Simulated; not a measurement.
YSb, 2 atoms in the cell. The structure is cubic, space group Fm-3m (No. 225). The conventional cell has a = 6.190 Å, b = 6.190 Å, c = 6.190 Å, α = 90.00°, β = 90.00°, γ = 90.00°. Sb (site symmetry m-3m) is surrounded by 6 Y at 3.10 Å. Around Y (site symmetry m-3m) lie 6 Sb at 3.10 Å. 

* Program: an electronic-structure code
* Task: equation of state
* Functional: RPBE
* Dispersion: D4
* Potentials or basis: built-in PAW
* Cutoff: 420 eV
* Density cutoff: 1680 eV
* k mesh: 8 × 8 × 8
* Occupations: cold, width 0.05 eV
* Spin: spin-orbit coupling, no magnetisation
* Driver: calculator
* Eos: murnaghan

Potentials or basis: built-in PAW.

Run with:

```bash
$ python run.py
```

Hardware: 2 threads of Arm Neoverse V2, on a shared host.

How long does it take, and how much memory?

It took 27 s on 2 threads of Arm Neoverse V2 (shared host), peak memory 0.66 GiB. Counts: scf iterations 57, plane waves 1067, k points 29, bands 34, engine runs 7, ion steps 7.
